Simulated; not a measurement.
Input and command of a calculation (plane waves; scalar-relativistic PAW potentials unless the input names others):

```yaml
crystal:
  lattice:
    - [4.0137892383, 6.9520868916, 0.0]
    - [-4.0137892383, 6.9520868916, 0.0]
    - [0.0, 4.6347245944, 6.5882293356]
  atoms:
    - { symbol: In, position: [0.4993938269, 0.4993938269, 0.5018185193] }
    - { symbol: In, position: [0.4993938269, 0.9993938269, 0.5018185193] }
    - { symbol: In, position: [0.9993938269, 0.4993938269, 0.5018185193] }
    - { symbol: In, position: [0.9993938269, 0.9993938269, 0.5018185193] }
    - { symbol: Ga, position: [0.9997608698, 0.9997608698, 0.0007173905] }
    - { symbol: Ga, position: [0.9997608698, 0.4997608698, 0.0007173905] }
    - { symbol: Ga, position: [0.4997608698, 0.9997608698, 0.0007173905] }
    - { symbol: Ga, position: [0.4997608698, 0.4997608698, 0.0007173905] }
    - { symbol: P, position: [0.8806980847, 0.8806980847, 0.357905746] }
    - { symbol: P, position: [0.8806980847, 0.3806980847, 0.357905746] }
    - { symbol: P, position: [0.3806980847, 0.8806980847, 0.357905746] }
    - { symbol: P, position: [0.3806980847, 0.3806980847, 0.357905746] }
    - { symbol: P, position: [0.3701482186, 0.3701482186, 0.8895553442] }
    - { symbol: P, position: [0.3701482186, 0.8701482186, 0.8895553442] }
    - { symbol: P, position: [0.8701482186, 0.3701482186, 0.8895553442] }
    - { symbol: P, position: [0.8701482186, 0.8701482186, 0.8895553442] }
basis:
  ecutwfc: 500
kpoints:
  mp_grid: { grid: [6, 5, 5] }
hamiltonian:
  xc: r2scan
scf:
  occupations: { method: gaussian, width: 0.05 }
  max_iter: 100
output:
  forces: true
  eigenvalues: true
  stress: true
```

```bash
dft run input.yaml --threads 2 --pin off --max-ram 5120MiB --backend cpu --events-out ev --progress --plain --runs-dir out
```

Abridged log:
```
Warning: crystal.symmetry: narrowed to the stabiliser of the k-point mesh — unitary ops 24 → 4; excluded 20 operations that carry a point of the 6×5×5 mesh (shift [0, 0, 0]) off the mesh (the run samples exactly the mesh kpoints.mp_grid names, as under crystal.symmetry.detect: false, and its converged state has the mesh's symmetry, not the crystal's; ε∞, the Born charges and the force constants of a linear response (`dielectric:` by the response, `phonons.method: dfpt`) are averaged over those of the crystal's operations that the state keeps within a tolerance, where `mesh_tensors`, `unaverage ...
Basis set: ecut = 500 eV, 9379 PW (Γ), exchange–correlation on 240×240×240 points (64 copies of the dense FFT grid, shifted against one another)
Bands: 88, of which v1, the nominal top of the filled ones, is band 72 counted from 1 (71 counted from 0)
Symmetry: 4 space group operations
k-points: 76 of 150 (time reversal used)
SCF iter   1: F=—  HF=-43688.171050 eV  |F-HF|=—  |Δ(HF+E_count)|=         —  Δρ=7.71e-3  dr2=1.55e-1  dr2_τ=7.46e-2  ethr=1.77e-3  ⟨swp⟩=8.2  Hψ=30325  notcnv=0  defer=22
SCF iter   2: F=—  HF=-43688.230166 eV  |F-HF|=—  |Δ(HF+E_count)|=   5.91e-2  Δρ=2.38e-3  dr2=1.47e-2  dr2_τ=7.12e-4  ethr=1.07e-4  ⟨swp⟩=2.9  Hψ=14199  notcnv=0  defer=684
SCF iter   3: F=—  HF=-43688.227930 eV  |F-HF|=—  |Δ(HF+E_count)|=   2.24e-3  Δρ=1.65e-3  dr2=5.48e-3  dr2_τ=1.11e-4  ethr=1.02e-5  ⟨swp⟩=2.0  Hψ=11372  notcnv=0  defer=304
automatic band count: iteration 3 solves 83 bands in place of 88: the levels show a gap, and the empty bands left out lie too high to hold charge; the band table lists the bands solved (type scf.n_extra_bands for more)
SCF iter   4: F=—  HF=-43688.228378 eV  |F-HF|=—  |Δ(HF+E_count)|=   4.48e-4  Δρ=3.68e-4  dr2=4.54e-4  dr2_τ=1.34e-5  ethr=3.81e-6  ⟨swp⟩=2.7  Hψ=10884  notcnv=0  defer=304
SCF iter   5: F=—  HF=-43688.228487 eV  |F-HF|=—  |Δ(HF+E_count)|=   1.09e-4  Δρ=7.19e-5  dr2=2.52e-5  dr2_τ=1.09e-6  ethr=3.16e-7  ⟨swp⟩=2.1  Hψ=7894  notcnv=0  defer=304
SCF iter   6: F=—  HF=-43688.228526 eV  |F-HF|=—  |Δ(HF+E_count)|=   3.92e-5  Δρ=1.61e-5  dr2=2.01e-6  dr2_τ=6.34e-8  ethr=1.75e-8  ⟨swp⟩=3.0  Hψ=14376  notcnv=0  defer=304
SCF iter   7: F=—  HF=-43688.228527 eV  |F-HF|=—  |Δ(HF+E_count)|=   4.28e-7  Δρ=4.88e-6  dr2=1.06e-7  dr2_τ=8.87e-9  ethr=1.39e-9  ⟨swp⟩=3.0  Hψ=12186  notcnv=0  defer=304
SCF iter   8: F=-43688.228527 eV  HF=-43688.228527 eV  |F-HF|=2.18e-10  |Δ(HF+E_count)|=   3.64e-8  Δρ=1.15e-6  dr2=5.90e-9  dr2_τ=7.12e-10  ethr=6.94e-11  ⟨swp⟩=11.1  Hψ=24414  notcnv=0
SCF 1 converged in 8 iterations: F = -43688.228527 eV  dr2 = 5.90e-9
SCF converged after 8 iterations
Free energy (F): -43688.228527 eV
Harris-Foulkes:  -43688.228527 eV  (|F-HF|=2.18e-10)
Internal energy: -43688.228527 eV  (E = F + TS)
E sigma→0 (E₀):  -43688.228527 eV
Fermi energy:    7.366016 eV
--- Forces (eV/Å), atoms counted from 1 ---
  atom   1  In    -0.00001712     0.00002736     0.00109472
  atom   2  In    -0.00001712     0.00002736     0.00109472
  atom   3  In    -0.00001712     0.00002736     0.00109472
  atom   4  In    -0.00001712     0.00002736     0.00109472
  atom   5  Ga    -0.00007218     0.00000893     0.00083224
  atom   6  Ga    -0.00007218     0.00000893     0.00083224
  atom   7  Ga    -0.00007218     0.00000893     0.00083224
  atom   8  Ga    -0.00007218     0.00000893     0.00083224
  atom   9  P      0.00006409    -0.00000348    -0.00112534
  atom  10  P      0.00006409    -0.00000348    -0.00112534
  atom  11  P      0.00006409    -0.00000348    -0.00112534
  atom  12  P      0.00006409    -0.00000348    -0.00112534
  atom  13  P      0.00002514    -0.00003273    -0.00079338
  atom  14  P      0.00002514    -0.00003273    -0.00079338
  atom  15  P      0.00002514    -0.00003273    -0.00079338
  atom  16  P      0.00002514    -0.00003273    -0.00079338
--- Stress (GPa, compression-positive) ---
       -0.005670      -0.000614       0.000479
       -0.000614      -0.004761       0.000208
        0.000479       0.000208      -0.014981
  P = ⅓ Tr σ = -0.0085 GPa (-0.085 kbar)
```

One setting here is unusual or wrong in general: a mesh that breaks the symmetry (kpoints.mp_grid.grid: [6, 6, 4] → [6, 5, 5]). For this cell it did little harm to the result: the run converged in 8 SCF iterations (reference: 8) with an energy at zero smearing 0.08 meV/atom below the reference's, pressure -0.01 GPa, largest force 0.001 eV/Å, gap on the mesh 1.08 eV. The program drops the symmetry operations that the mesh breaks, which leaves more k-points to solve, 76 here. A reference run from the same start on usual settings converged with pressure -0.01 GPa, largest force 0.001 eV/Å, gap on the mesh 1.08 eV.

The run took 4.3 min on 2 threads of Intel(R) Xeon(R) Platinum 8259CL CPU @ 2.50GHz (Skylake/Cascade Lake), on a shared host, peak memory 2.8 GiB.